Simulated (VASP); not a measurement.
Runs of VASP 6.6.1 on TiH2. Symmetry: I4/mmm, No. 139, tetragonal system. Conventional cell: a = 3.193 Å, b = 3.193 Å, c = 4.267 Å, α = 90.00°, β = 90.00°, γ = 90.00°. Ti (site symmetry 4/mmm) has 8 H at 1.92 Å as nearest neighbours. Around H (site symmetry -4m2) lie 4 Ti at 1.92 Å and 2 H at 2.13 Å. 

```tsv
task	level	potentials or basis	spin	U	cell	k mesh	cutoff (eV)	smearing	ions in elastic constants	LDAUTYPE	hund's J	atoms held fixed (from 0)	other keys	gap on the mesh (eV)	pressure (GPa)
band structure	r2SCAN+U	VASP PAW PBE potentials, release 64 (Ti_sv, H)	off	Ti d U = 5.3 eV, J = 0.9 eV	as given	12 × 12 × 12	800	gaussian 0.1 eV	-	1	0.9	-	ISYM = 1; ENCUT = 800; LASPH = no	-	5.6
relaxation of the atoms	PBE	VASP PAW PBE potentials, release 64 (Ti_pv, H)	non-collinear, ferromagnetic start	-	atoms relaxed from: atoms moved at random, drawn with an rms of 0.02 Å	9 × 9 × 9	520	gaussian 0.1 eV	-	-	-	[0]	-	none	-1.0
single point	PBE	VASP PAW PBE potentials, release 64 (Ti_sv, H)	off	-	as given	12 × 12 × 12	520	gaussian 0.02 eV	-	-	-	-	-	none	-1.1
single point	BEEF-vdW	VASP PAW PBE potentials, release 64 (Ti_sv, H)	SOC, no magnetisation	-	atoms moved at random, drawn with an rms of 0.1 Å	9 × 9 × 9	520	tetrahedron	-	-	-	-	LMAXMIX = 6	-	-0.3
density of states	vdW-DF-cx	VASP PAW PBE potentials, release 64 (Ti_sv, H)	off	-	as given	12 × 12 × 12	520	fermi-dirac 0.05 eV	-	-	-	-	-	none	(a)
```

Q: Fill in the values left out.

A: (a) -4.2.

Caveats: the PAW data sets were made with another functional, which shifts forces and pressure a little (some runs); U without spin polarisation on a metal has little footing (some runs); the U is typed as a test and isn't derived for this compound (some runs).

A gap of «none» marks a metal or a gap under the smearing width.

The runs don't all hold the same shells in valence.

Run times: 5 timed runs behind this (inputs of 3 atoms) needed 25 s to 20 min of wall time each (median 11 min), on one MPI rank of Intel Xeon Platinum 8488C (Sapphire Rapids). Of these: PBE single point, 25 s; r2SCAN+U band structure, 11 min; BEEF-vdW single point with spin-orbit coupling, 12 min; PBE relaxation, 20 min. Launch command of the longest: `mpirun -np 1 vasp_ncl > vasp.out`. This isn't a like-for-like benchmark. The hosts were shared with other jobs.
